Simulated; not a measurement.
# CaC2: the cell at several levels of theory

An exercise on one series of results from a longer session: the logs are not shown, and one member is left open.

Program: an electronic-structure code. PAW datasets, plane waves, zero pressure. (Simulation; spin polarisation is off.)

## The cell

It is monoclinic, C2/m (No. 12); a = 7.158 Å, b = 3.831 Å, c = 7.416 Å, β = 107.0° in the conventional setting, 16.21 Å³ an atom. Around Ca lie 9 C at 2.57–2.92 Å; around C lie 1 C at 1.25 Å.

Coordinates:

```cif
data_structure
_symmetry_space_group_name_H-M 'C2/m'
_symmetry_Int_Tables_number 12
_cell_length_a 7.1578
_cell_length_b 3.8306
_cell_length_c 7.4158
_cell_angle_alpha 90.000
_cell_angle_beta 106.968
_cell_angle_gamma 90.000
_cell_volume 194.48
loop_
_atom_site_label
_atom_site_type_symbol
_atom_site_symmetry_multiplicity
_atom_site_Wyckoff_symbol
_atom_site_fract_x
_atom_site_fract_y
_atom_site_fract_z
_atom_site_occupancy
Ca1 Ca 4 i 0.79741 0.00000 0.75351 1
C1 C 4 i 0.57922 0.50000 0.56431 1
C2 C 4 i 0.95186 0.50000 0.05825 1
```

Set-up of the first run:

Input file input.yaml:

```yaml
crystal:
  lattice:
    - [3.5788989333, -1.915293625, 0.0]
    - [3.5788989333, 1.915293625, 0.0]
    - [-2.1642492833, 0.0, 7.0929296546]
  atoms:
    - { symbol: Ca, position: [0.79740933, 0.79740933, 0.75351035] }
    - { symbol: Ca, position: [0.20259067, 0.20259067, 0.24648965] }
    - { symbol: C, position: [0.07922243, 0.07922243, 0.56430753] }
    - { symbol: C, position: [0.92077757, 0.92077757, 0.43569247] }
    - { symbol: C, position: [0.45185789, 0.45185789, 0.05825021] }
    - { symbol: C, position: [0.54814211, 0.54814211, 0.94174979] }
kpoints:
  mp_grid: { grid: [8, 8, 4] }
hamiltonian:
  xc: pbe
scf:
  occupations: { method: fermi_dirac, width: 0.02 }
relax:
  f_tol: 0.005
  cell: {}
```

Started as:

```bash
> dft run input.yaml --threads 4 --pin off --max-ram 5529MiB --backend cpu --events-out ev --progress --plain --runs-dir out
```

Among the steps run: Relaxing with PBE; Relaxing with r2SCAN; Relaxing with PBEsol; Relaxation with LDA.

One table of the session follows, with a row left open; its other results are not shown here.

| level | a (Å) | b (Å) | c (Å) | volume (Å³/atom) |
| --- | --- | --- | --- | --- |
| PBE | 7.166 | 3.839 | 7.447 | 16.335 |
| r2SCAN | 7.167 | 3.825 | 7.397 | 16.157 |
| PBEsol | 7.067 | 3.777 | 7.348 | 15.642 |
| LDA | ? | ? | ? | ? |

Q: Estimate the row for LDA from the others.

The run gave: a (Å): 6.959; b (Å): 3.719; c (Å): 7.271; volume (Å³/atom): 15.006. In the column «a (Å)» it is the lowest.

What this shows: The first relaxation changed the volume by +0.8 % from the start. LDA gives the smallest cell and PBE the largest; they differ by 8.9 % in volume, a mean of 2.9 % in length.

Wall-clock times with 6 atoms in the input: PBE relaxation, 19 s; LDA relaxation, 25 s; PBEsol relaxation, 31 s; r2SCAN relaxation, 41 s. They ran on 4 threads of Intel Xeon Platinum 8259CL (Skylake/Cascade Lake). Each time covers all that its run computed. The hosts were shared, and the program was a development build.
